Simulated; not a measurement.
Te2Mo:

```
Te Mo
1.0
     3.51820    0.00000    0.00000
    -1.75910    3.04685    0.00000
     0.00000    0.00000   13.97360
Te Mo
4 2
Direct
  0.66667 0.33333 0.37900
  0.33333 0.66667 0.87900
  0.66667 0.33333 0.12100
  0.33333 0.66667 0.62100
  0.66667 0.33333 0.75000
  0.33333 0.66667 0.25000
```

```yaml
Program: an electronic-structure code
Task: relaxation of cell and atoms
Functional: BLYP
Potentials_or_basis: built-in PAW
Cutoff: "420 eV (not typed: the program's choice for these potentials)"
k_mesh: 9 × 9 × 2
Occupations: fermi-dirac, width 0.05 eV
Spin: no spin polarisation
```

At the start: volume 24.96 Å³/atom.

Problem. Where does the relaxation end?

Solution. It ends after 26 steps and the volume is 42.82 Å³/atom (+71.5 %); space group P6_3/mmc (No. 194, to 0.05 Å).

Step by step:
| step | energy change (eV) | largest force (eV/Å) | volume (Å³) |
| --- | --- | --- | --- |
| 1 | 0.0000 | 0.4603 | 149.79 |
| 2 | -0.3955 | 0.7818 | 170.32 |
| 3 | -0.4792 | 0.6841 | 182.17 |
| 4 | -0.5885 | 0.0060 | 179.79 |
| 5 | -0.6042 | 0.0058 | 182.93 |
| 6 | -0.6109 | 0.0288 | 187.99 |
| 7 | -0.6112 | 0.0002 | 188.16 |
| 8 | -0.6321 | 0.0002 | 188.16 |
| 9 | -0.6459 | 0.0094 | 194.20 |
| 10 | -0.6575 | 0.0574 | 202.10 |
| 11 | -0.6641 | 0.0041 | 210.23 |
| 12 | -0.6641 | 0.0080 | 211.93 |
| 13 | -0.6640 | 0.0035 | 212.53 |
| 14 | -0.6720 | 0.0035 | 212.53 |
| 15 | -0.6762 | 0.0014 | 218.52 |
| 16 | -0.6797 | 0.0497 | 226.48 |
| 17 | -0.6811 | 0.0149 | 235.07 |
| 18 | -0.6812 | 0.0092 | 235.76 |
| 19 | -0.6813 | 0.0004 | 235.45 |
| 20 | -0.6860 | 0.0002 | 235.45 |
| 21 | -0.6867 | 0.0005 | 238.58 |
| 22 | -0.6876 | 0.0212 | 244.58 |
| 23 | -0.6880 | 0.0394 | 252.50 |
| 24 | -0.6878 | 0.0038 | 257.07 |
| 25 | -0.6880 | 0.0014 | 256.91 |
| 26 | -0.6911 | 0.0017 | 256.91 |

Final structure:
```cif
data_structure
_symmetry_space_group_name_H-M 'P 1'
_symmetry_Int_Tables_number 1
_cell_length_a 3.6763
_cell_length_b 3.6763
_cell_length_c 21.9490
_cell_angle_alpha 90.000
_cell_angle_beta 90.000
_cell_angle_gamma 120.000
_cell_volume 256.91
loop_
_atom_site_label
_atom_site_type_symbol
_atom_site_fract_x
_atom_site_fract_y
_atom_site_fract_z
_atom_site_occupancy
Te1 Te 0.66667 0.33333 0.33210 1
Te2 Te 0.33333 0.66667 0.83210 1
Te3 Te 0.66667 0.33333 0.16790 1
Te4 Te 0.33333 0.66667 0.66790 1
Mo1 Mo 0.66667 0.33333 0.75000 1
Mo2 Mo 0.33333 0.66667 0.25000 1
```

Caveat: the volume moved by over 15 %; the plane-wave basis is chosen anew once the cell has moved, so the energies of steps on either side of that aren't comparable; this functional lacks dispersion, which binds the layers, so the pressure and a relaxed spacing across them are unreliable, and here the layers came unbound; the volume moved by +72 % from the deposited cell, more than functionals usually miss; the PAW data sets come from PBE, with cores solved anew for the run's functional, which leaves a small shift of forces and pressure.

Run time: the BLYP cell relaxation behind this (6 atoms in its input) took 7.2 min (wall time) on 2 threads of Intel Xeon at 2.5 GHz (Skylake/Cascade Lake), with a peak memory of 0.72 GiB. Launch command: `dft run input.yaml --threads 2 --pin off --max-ram 5632MiB --backend cpu --events-out ev --progress --plain --runs-dir out`. The host was shared, and the program was a development build.
